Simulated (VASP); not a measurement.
Wanted: the native input for a VASP 6.6.1 run.

* Task: single point
* Functional: PBE
* Potentials or basis: VASP PAW PBE potentials, release 64 (Fe, O)
* Cutoff: 520 eV
* k mesh: 10 × 10 × 10
* Occupations: fermi-dirac, width 0.05 eV
* Spin: collinear spin, ferromagnetic start
* Starting moments: [3.0, 0.0, 0.0] μB
* Further INCAR settings: ALGO = Normal; EDIFF = 1e-07; NBANDS = 21

The structure of FeO2 lies in POSCAR:

```
FeO2
1.0
    1.4958539147      0.8636316603      4.9211385085
   -1.4958539147      0.8636316603      4.9211385085
    0.0000000000     -1.7272633207      4.9211385085
Fe O
1 2
Direct
    0.5000000000      0.5000000000      0.5000000000
    0.2320840000      0.2320840000      0.2320840000
    0.7679160000      0.7679160000      0.7679160000
```

The cell comes from a database or a generator and needn't be the stable form of this composition.

One way to write it, as run:

INCAR

```
SYSTEM = FeO2
ALGO     = Normal         ! electronic algorithm
EDIFF    = 1E-7           ! SCF threshold, eV
ENCUT    = 520            ! plane-wave cutoff, eV
GGA      = PE             ! functional
ISIF     = 2              ! what is computed and relaxed
ISMEAR   = -1             ! smearing method
ISPIN    = 2              ! spin polarisation
LASPH    = .True.         ! aspherical terms in the spheres
LCHARG   = .False.        ! write CHGCAR
LMAXMIX  = 4              ! l up to which the mixer works
LORBIT   = 11             ! projections on sites
LREAL    = .False.        ! projectors in reciprocal space
LWAVE    = .False.        ! write WAVECAR
MAGMOM   = 3 0 0          ! initial moments
NBANDS   = 21             ! bands
NELM     = 150            ! most SCF steps
PREC     = Accurate       ! precision mode
SIGMA    = 0.05           ! smearing width, eV
```

KPOINTS

```
k-points
0
Gamma
  10 10 10
  0 0 0
```

Potentials or basis: VASP PAW PBE potentials, release 64 (Fe, O).

Command:

```sh
$ cat potpaw_PBE.64/Fe/POTCAR potpaw_PBE.64/O/POTCAR > POTCAR
$ mpirun -np 1 vasp_std > vasp.out
```

It gave:

The pressure is -18.5 GPa, the largest force is 1.231 eV/Å and the band gap on the k mesh is none (metal or under the smearing width). The net moment is 2.00 μB per cell. The site moments are Fe +1.89; O +0.04 μB. The valence electrons inside the program's atomic spheres are Fe 6.99; O 4.88.

Caveat: so large a pressure means that the cell lies far from this level's equilibrium, or that cutoff or potentials fall short; a cell with one magnetic atom can't hold antiferromagnetic order, which such compounds often take; semilocal functionals often make such compounds metallic where correlation or magnetic order opens a gap, which also shifts bond lengths; forces of over 1 eV/Å show positions far from the minimum, so gaps and moduli don't describe the material at rest.

Run time: 8.3 min on 1 thread of Intel(R) Xeon(R) Platinum 8488C (Sapphire Rapids) (shared host), peak memory 0.38 GiB.
